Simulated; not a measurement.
## Gradients around a point defect in Al2O3 with Ca replacing Al

Defect: Ca replacing Al, cell charge -1, 40 atoms; a supercell of Al2O3 (corundum type, R-3c) built from a refined structure from the COD, with the ions relaxed around the defect (PBE).

Space group R3:H (No. 146); a = 9.5210, c = 12.9956 Å, γ = 120.00°.

| site | Wyckoff | site symmetry | x | y | z |
| --- | --- | --- | --- | --- | --- |
| Ca | 3a | 3. | 0.0000 | 0.0000 | 0.3717 |
| Al2 | 9b | 1 | 0.1686 | 0.8329 | 0.6862 |
| Al5 | 3a | 3. | 0.0000 | 0.0000 | 0.1533 |
| Al6 | 9b | 1 | 0.1706 | 0.8315 | 0.4824 |
| Al9 | 3a | 3. | 0.0000 | 0.0000 | 0.6473 |
| Al10 | 9b | 1 | 0.8319 | 0.1676 | 0.3150 |
| Al13 | 3a | 3. | 0.0000 | 0.0000 | 0.8514 |
| Al14 | 9b | 1 | 0.8339 | 0.1716 | 0.5185 |
| O17 | 9b | 1 | 0.8223 | 0.9872 | 0.5798 |
| O18 | 9b | 1 | 0.3192 | 0.4871 | 0.5821 |
| O19 | 9b | 1 | 0.1645 | 0.1591 | 0.2436 |
| O20 | 9b | 1 | 0.3201 | 0.9839 | 0.5859 |
| O29 | 9b | 1 | 0.2121 | 0.0156 | 0.4204 |
| O30 | 9b | 1 | 0.6767 | 0.5038 | 0.4154 |
| O31 | 9b | 1 | 0.8472 | 0.8514 | 0.7498 |
| O32 | 9b | 1 | 0.6806 | 0.0094 | 0.4130 |

One atom of each set is listed; the run and its k-mesh use a cell of 40 atoms with edges of 7.00, 7.00, 7.00 Å.

Method: Kohn–Sham DFT, PBE, plane waves and PAW (field gradients read without the response of the frozen cores, which leaves them typically 4 to 6 % off), scalar-relativistic, 420 eV cutoff, Γ-centred 4×4×4 k-points, Fermi–Dirac smearing 0.01 eV, cell charge -1.

Conventions: |V_zz| ≥ |V_yy| ≥ |V_xx|, η = (V_xx − V_yy)/V_zz, C_Q = eQV_zz/h.

Moments used: Q(43Ca) = -40.80 mb; Q(17O) = -25.58 mb; Q(27Al) = 146.6 mb.

Q: What gradients do the nuclei at and around the defect feel?

A: The run is not spin-polarised.

| site | atoms alike | distance (Å) | to the next image (Å) | V_zz (10²¹ V/m²) | η | C_Q (MHz) |
| --- | --- | --- | --- | --- | --- | --- |
| Ca | 1 | 0.00 | 7.00 | 4.70 | 0.00 | -4.64 |
| O29 | 3 | 2.05 | 5.34 | -6.10 | 0.66 | 3.77 |
| O19 | 3 | 2.27 | 5.03 | -5.46 | 0.69 | 3.38 |
| Al5 | 1 | 2.84 | 5.70 | 0.35 | 0.00 | 1.23 |
| Al10 | 3 | 2.86 | 5.76 | -0.59 | 0.47 | -2.07 |
| O32 | 3 | 3.13 | 4.93 | -4.58 | 0.47 | 2.83 |
| Al6 | 3 | 3.14 | 5.56 | -1.44 | 0.39 | -5.12 |
| O17 | 3 | 3.16 | 4.54 | -3.73 | 0.45 | 2.31 |
| Al14 | 3 | 3.38 | 3.64 | -2.82 | 0.22 | -9.99 |
| O18 | 3 | 4.53 | 4.91 | -4.38 | 0.50 | 2.71 |
| Al13 | 1 | 5.82 | 5.82 | 0.57 | 0.00 | 2.02 |

The nearest sites are listed, then the nearest (where missing) and the farthest of each element: 11 of 16 sites, with |V_zz| up to 4.00 on the others.

In the pure host the sites of Al and O aren't cubic and carry a gradient already, which isn't given here, so their values aren't the defect's effect alone.

The impurity has 6 O at 2.05–2.27 Å.

The defect repeats with the cell of 40 atoms, so it feels its images. Al14, O18 and Al13 lie about as near to a second image as to the first, so V_zz and η there (zeros too) aren't those beside a lone defect. The relaxation keeps the site symmetry 3 of the start, so the impurity can move only along its axis; a start off the site could end lower. A uniform background compensates the cell's charge. The cell keeps the host's lattice, and with the defect in it the PBE pressure is 13 GPa (in a charged cell this depends on the convention for the mean potential).

Cost: the run behind this (40 atoms in its input) needed 69 s of wall time on 4 threads of Intel Xeon Platinum 8488C (Sapphire Rapids), with a peak memory of 1.7 GiB. Launch command: `dft run input.yaml --threads 4 --pin off --max-ram 8192MiB --backend cpu --events-out ev --progress --plain --runs-dir out`. The machine was shared, and the program was a development build.
